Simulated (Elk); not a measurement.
**MgS (Niningerite) under changes of volume**

One of the cells (17.609 Å³/atom); the others are scaled copies at fixed shape and fractional positions:

```
S Mg
1.0
     0.00000    2.60165    2.60165
     2.60165    0.00000    2.60165
     2.60165    2.60165    0.00000
S Mg
1 1
Direct
  0.50000 0.50000 0.50000
  0.00000 0.00000 0.00000
```

- Program: Elk 11.2.3 (patched build)
- Functional: PBEsol
- Potentials or basis: APW+lo converged
- rgkmax: 10
- k mesh: 9 × 9 × 9
- Occupations: fermi-dirac, width 0.05 eV
- Spin: no spin polarisation

| volume (Å³/atom) | energy over the lowest point (meV/atom) | gap on the mesh (eV) |
| --- | --- | --- |
| 16.553 | 10.45 | 2.96 |
| 16.905 | ? | ? |
| 17.257 | 0.00 | 2.87 |
| 17.609 | 0.40 | 2.83 |
| 17.962 | 4.07 | 2.79 |
| 18.314 | 10.69 | 2.75 |
| 18.666 | 19.97 | 2.71 |

Q: What does the run at 16.905 Å³/atom give?

A: Energy over the lowest point 3.22 meV/atom; gap on the mesh 2.92 eV.

Worked out: A Birch-Murnaghan fit of order 3 (a polynomial in V^(-2/3)) to the other rows has its minimum at 17.39 Å³/atom with B0 = V·E''(V) = 78 GPa and B' = 4.1. It gives 3.22 meV/atom at 16.905 Å³/atom, against the run's 3.22. A straight line through the other rows of the gap, of slope -2.07 eV per unit of ln V, gives 2.91 eV, against the run's 2.92.

Energies are extrapolated to zero smearing.

Caveats: an odd mesh through Γ misses points on the zone boundary, where band edges often lie.

Cost: 7 timed runs behind this (PBEsol equation of state; inputs of 2 atoms) took 53 to 62 s of wall time each (median 57 s), on 2 threads of Arm Neoverse N1. Launch command: `OMP_NUM_THREADS=2 elk`. The hosts were shared with other jobs.
